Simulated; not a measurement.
Runs of the program on BiClO. Symmetry: P4/nmm, No. 129, tetragonal system. The conventional cell has a = 3.886 Å, b = 3.886 Å, c = 7.349 Å, α = 90.00°, β = 90.00°, γ = 90.00°. Bi (site symmetry 4mm) is surrounded by 4 O at 2.31 Å. Around Cl (site symmetry 4mm) lie 5 Bi at 3.06 to 3.50 Å and 4 O at 3.24 Å and 4 Cl at 3.50 Å. O (site symmetry -4m2) is surrounded by 4 Bi at 2.31 Å.

```csv
task,level,cell,points for each segment of the path,gap on the mesh (eV),pressure (GPa),relaxed volume (Å³/atom),largest force (eV/Å)
relaxation of cell and atoms,LDA,relaxed,-,(b),0.0,17.72,-
band structure,BLYP,as given,14,2.74,(a),-,0.57
band structure,revPBE,as given,14,2.70,6.3,-,0.41
band structure,LDA,as given,14,2.49,-3.1,-,0.12
relaxation of cell and atoms,revPBE,relaxed,-,2.76,0.0,24.91,0.01
```

Alike in all rows: potentials or basis built-in PAW; no spin polarisation; k mesh 7 × 7 × 4; cutoff (eV) 420; smearing fermi-dirac 0.05 eV.

Q: Estimate the missing entries.

A: (a) 8.6; (b) 2.55.

Caveats: spin-orbit coupling is left out, which as a rule narrows the gap of such compounds by several tenths of an eV; the PAW data sets come from PBE, with cores solved anew for the run's functional, which leaves a small shift of forces and pressure; odd divisions of the mesh miss points on the zone boundary, where band edges often lie, so the gap on the mesh can be too wide (some runs); the plane-wave basis is chosen anew once the cell has moved, so the energies of steps on either side of that aren't comparable (some runs); the volume moved by over 15 % (some runs); this functional lacks dispersion, which binds the layers, so the pressure and a relaxed spacing across them are unreliable, and here the layers came unbound (some runs); the volume moved by +35 % from the deposited cell, more than functionals usually miss (some runs).

A k mesh can miss the band edges, and the runs leave out spin-orbit coupling on Bi.

Runs at the PBE level aren't shown here.

Wall-clock times with 6 atoms in the input: LDA band structure, 22 s; BLYP band structure, 22 s; revPBE band structure, 31 s; LDA cell relaxation, 56 s; revPBE cell relaxation, 3.5 min. They ran on 2 threads of Intel Xeon at 2.5 GHz (Skylake/Cascade Lake). Launch command: `dft run input.yaml --threads 2 --pin off --max-ram 5632MiB --backend cpu --events-out ev --progress --plain --runs-dir out`. The times give a sense of scale, and aren't a controlled comparison. The hosts were shared, and the program was a development build.
